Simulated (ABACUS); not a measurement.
YHSe under changes of volume

One of the cells (16.675 Å³/atom); the others are scaled copies at fixed shape and fractional positions:

```
Y Se H
1.0
     3.84093    0.00000    0.00000
    -1.92047    3.32634    0.00000
     0.00000    0.00000    3.91555
Y Se H
1 1 1
Direct
  0.00000 0.00000 0.00000
  0.66667 0.33333 0.50000
  0.33333 0.66667 0.00000
```

The cell comes from a database or a generator and needn't be the stable form of this composition.

| Quantity | Value |
| --- | --- |
| Program | ABACUS 3.10.1 |
| Functional | PBE |
| Potentials or basis | PseudoDojo NC SR 0.4.1 PBE standard |
| Cutoff | 1184 eV |
| Density cutoff | 4735 eV |
| Basis | plane waves |
| k mesh | 8 × 8 × 7 |
| Occupations | fermi-dirac, width 0.05 eV |
| Spin | no spin polarisation |

```tsv
volume (Å³/atom)	energy over the lowest point (meV/atom)	pressure (GPa)
15.675	18.39	6.0
16.008	?	?
16.342	2.17	1.9
16.675	0.00	0.2
17.009	1.28	-1.4
17.342	5.68	-2.8
17.676	12.90	-4.1
```

What does the run at 16.008 Å³/atom give?

Energy over the lowest point 8.16 meV/atom; pressure 3.9 GPa.

Worked out: A Birch-Murnaghan fit of order 3 (a polynomial in V^(-2/3)) to the other rows has its minimum at 16.71 Å³/atom with B0 = V·E''(V) = 82 GPa and B' = 4.1 at fixed shape and positions, which overstates the stiffness. It gives 8.17 meV/atom at 16.008 Å³/atom, against the run's 8.16, and -dE/dV = 3.9 GPa, against 3.9.

Energies are extrapolated to zero smearing.

Time and hardware: 7 timed runs behind this (PBE equation of state; inputs of 3 atoms) took 12 s of wall time each, on 4 MPI ranks of AMD EPYC 7R43 (Zen 3). Launch command: `OMP_NUM_THREADS=1 mpirun -np 4 abacus > log`. The hosts were shared with other jobs.
